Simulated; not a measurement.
Density of states of KMnF3 (Pm-3m, a = 4.187 Å, b = 4.187 Å, c = 4.187 Å, α = 90.00°, β = 90.00°, γ = 90.00°), in states per eV and primitive cell, averaged over bins of 0.3 eV. Theory: DFT r2SCAN, scalar-relativistic, plane waves, PAW.

Cutoff 500 eV; k points 8×8×8 on the computed 5-atom cell (Γ-centred); Gaussian smearing, width 0.02 eV; collinear spin from starting moments 0 4.65 0 0 0 μB.

The cell is relaxed at this level. The states (both spins) are summed by tetrahedra on a 12×12×12 mesh at the self-consistent density. Energies are bin centres; the table starts no lower than −8 eV and ends at 6 eV, or lower where the solved bands end.

The gap is 2.02 eV at this level, with the zero inside it.

```tsv
E − E_F (eV)	total	F 2p down	F 2p up	Mn 3d down	Mn 3d up	K 4s down	K 4s up	Mn 4s up	Mn 4s down
-7.90	4.88	0.51	3.89	0.01	0.34	0.00	0.03	0.00	0.02
-7.60	8.99	6.17	1.97	0.38	0.27	0.02	0.04	0.00	0.00
-7.30	5.21	2.66	2.01	0.12	0.26	0.05	0.03	0.00	0.00
-7.00	5.14	2.31	2.36	0.08	0.25	0.04	0.01	0.00	0.00
-6.70	6.92	3.28	3.30	0.08	0.12	0.02	0.03	0.00	0.00
-6.40	10.99	5.16	5.57	0.05	0.09	0.01	0.01	0.00	0.00
-6.10	7.30	4.71	2.52	0.02	0.01	0.00	0.00	0.00	0.00
-5.80	1.17	1.16	0.00	0.00	0.00	0.00	0.00	0.00	0.00
-5.50	0.00	0.00	0.00	0.00	0.00	0.00	0.00	0.00	0.00
-5.20	0.00	0.00	0.00	0.00	0.00	0.00	0.00	0.00	0.00
-4.90	0.00	0.00	0.00	0.00	0.00	0.00	0.00	0.00	0.00
-4.60	0.00	0.00	0.00	0.00	0.00	0.00	0.00	0.00	0.00
-4.30	0.00	0.00	0.00	0.00	0.00	0.00	0.00	0.00	0.00
-4.00	0.00	0.00	0.00	0.00	0.00	0.00	0.00	0.00	0.00
-3.70	1.25	0.00	0.04	0.00	1.21	0.00	0.00	0.00	0.00
-3.40	3.34	0.00	0.32	0.00	3.01	0.00	0.00	0.00	0.00
-3.10	5.62	0.00	0.69	0.00	4.88	0.00	0.01	0.00	0.00
-2.80	1.64	0.00	0.14	0.00	1.43	0.00	0.00	0.01	0.00
-2.50	0.93	0.00	0.11	0.00	0.78	0.00	0.00	0.01	0.00
-2.20	0.85	0.00	0.15	0.00	0.67	0.00	0.00	0.01	0.00
-1.90	0.97	0.00	0.20	0.00	0.73	0.00	0.00	0.01	0.00
-1.60	0.89	0.00	0.23	0.00	0.65	0.00	0.00	0.01	0.00
-1.30	0.85	0.00	0.25	0.00	0.59	0.00	0.00	0.00	0.00
-1.00	0.33	0.00	0.11	0.00	0.23	0.00	0.00	0.00	0.00
-0.70	0.00	0.00	0.00	0.00	0.00	0.00	0.00	0.00	0.00
-0.40	0.00	0.00	0.00	0.00	0.00	0.00	0.00	0.00	0.00
-0.10	0.00	0.00	0.00	0.00	0.00	0.00	0.00	0.00	0.00
0.20	0.00	0.00	0.00	0.00	0.00	0.00	0.00	0.00	0.00
0.50	0.00	0.00	0.00	0.00	0.00	0.00	0.00	0.00	0.00
0.80	0.00	0.00	0.00	0.00	0.00	0.00	0.00	0.00	0.00
1.10	0.02	0.00	0.00	0.00	0.00	0.00	0.01	0.00	0.00
1.40	0.06	0.00	0.00	0.00	0.00	0.00	0.03	0.02	0.00
1.70	0.09	0.00	0.00	0.00	0.00	0.00	0.04	0.02	0.00
2.00	1.91	0.02	0.01	1.68	0.00	0.04	0.06	0.03	0.01
2.30	4.86	0.15	0.01	4.40	0.00	0.06	0.07	0.04	0.02
2.60	3.72	0.17	0.01	3.20	0.00	0.08	0.08	0.05	0.03
2.90	1.93	0.03	0.02	1.44	0.00	0.10	0.10	0.06	0.07
3.20	2.05	0.06	0.02	1.45	0.00	0.10	0.11	0.08	0.11
3.50	1.62	0.08	0.03	0.99	0.00	0.10	0.12	0.11	0.08
3.80	1.58	0.10	0.03	0.85	0.00	0.13	0.13	0.16	0.06
4.10	1.65	0.12	0.04	0.78	0.00	0.18	0.12	0.23	0.04
4.40	1.53	0.11	0.05	0.50	0.00	0.26	0.14	0.25	0.04
4.70	1.25	0.03	0.06	0.03	0.00	0.26	0.16	0.30	0.05
5.00	1.57	0.03	0.03	0.02	0.00	0.23	0.20	0.13	0.06
5.30	2.99	0.04	0.04	0.03	0.00	0.18	0.35	0.15	0.14
5.60	4.41	0.10	0.03	0.13	0.00	0.18	0.25	0.09	0.49
```

The columns after the total are the main Löwdin projections on the occupied valence shells of the potentials; 3 others are left out. The rest of the total lies in those, in shells that are empty in the free atom, which aren't projected, and between the atoms.

The state reached may not be the lowest one. The cell holds one magnetic atom, so it can only be ferromagnetic; an antiferromagnetic order may lie lower.

Only this magnetic start was tried.

Symmetry holds off the tilts and polar distortions that many cubic perovskites undergo.

Cost: 1 run of about 2.7 core-minutes, on Intel Xeon Processor @ 2.50GHz (Skylake/Cascade Lake) (shared hosts).